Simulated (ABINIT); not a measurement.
The system is ScS.

```
CELL_PARAMETERS angstrom
0.00000 2.58300 2.58300
2.58300 0.00000 2.58300
2.58300 2.58300 0.00000
ATOMIC_POSITIONS crystal
Sc 0.50000 0.50000 0.50000
S 0.00000 0.00000 0.00000
```

Base run:

- Program: ABINIT 10.8.3 (patched build)
- Functional: revPBE
- Potentials or basis: JTH PAW PBE v2.0
- Cutoff: 544 eV
- k mesh: 9 × 9 × 9
- Occupations: fermi-dirac, width 0.05 eV
- Spin: no spin polarisation

Its results: band gap on the k mesh none (metal or under the smearing width); pressure 5.1 GPa.

**Question.** The run is repeated on the same cell with these changes: functional from revPBE to SCAN; cutoff from 544 eV to 653 eV; fine-grid cutoff from 1088.46 eV to 1251.72 eV. What comes out?

**Answer.** Band gap on the k mesh none (metal or under the smearing width); pressure 2.6 GPa.

Caveats: the PAW data sets were made with another functional, which shifts forces and pressure a little.

Wall-clock times with 2 atoms in the input: revPBE band structure, 67 s; SCAN band structure, 5.3 min. They ran on one thread of Arm Neoverse V1. Launch command: `abinit run.abi > log 2>&1`. The times give a sense of scale, and aren't a controlled comparison. The hosts were shared, so the times are rough.
